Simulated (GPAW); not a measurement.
Crystal: As.

```
As
1.0
     1.88080    1.08588    3.51406
    -1.88080    1.08588    3.51406
     0.00000   -2.17176    3.51406
As
2
Direct
  0.22600 0.22600 0.22600
  0.77400 0.77400 0.77400
```

| Quantity | Value |
| --- | --- |
| Program | GPAW 26.7.0 |
| Task | relaxation of cell and atoms |
| Functional | PBE |
| Dispersion | D3(BJ) |
| Potentials or basis | GPAW PAW data sets (gpaw-data 1.2.1) |
| Cutoff | 600 eV |
| Basis | pw |
| k mesh | 6 × 6 × 6 |
| Occupations | fermi-dirac, width 0.05 eV |
| Spin | no spin polarisation |

At the start: pressure 0.6 GPa; volume 21.53 Å³/atom.

Task: Where does the relaxation end?

Result: Over 10 steps the energy falls by 8.6 meV/atom and the volume is 21.04 Å³/atom (-2.3 %); space group R-3m (No. 166, to 0.05 Å).

Step by step:
```csv
step,energy change (eV),largest force (eV/Å),pressure (GPa),volume (Å³)
1,0.0000,0.3785,0.59,43.06
2,-0.0041,0.2679,0.16,43.13
3,-0.0092,0.0113,-0.75,43.22
4,-0.0102,0.0310,-0.82,43.14
5,-0.0142,0.1284,-0.64,42.59
6,-0.0159,0.1176,-0.19,42.16
7,-0.0167,0.0602,0.17,41.97
8,-0.0170,0.0123,0.29,41.97
9,-0.0171,0.0080,0.25,42.01
10,-0.0172,0.0163,0.12,42.09
```

Final structure:
```yaml
crystal:
  lattice:
    - [1.89281, 1.09282, 3.39101]
    - [-1.89281, 1.09282, 3.39101]
    - [0.00000, -2.18563, 3.39101]
  atoms:
    - { symbol: As, position: [0.22924, 0.22924, 0.22924] }
    - { symbol: As, position: [0.77076, 0.77076, 0.77076] }
```

Caveat: the real-space grid changes only in steps as the cell moves; pairwise dispersion overbinds metals, which lowers pressure and volume.

Cost: the PBE+D3(BJ) cell relaxation behind this (2 atoms in its input) took 73 s (wall time) on one thread of Intel Xeon at 2.7 GHz. The host was shared with other jobs.
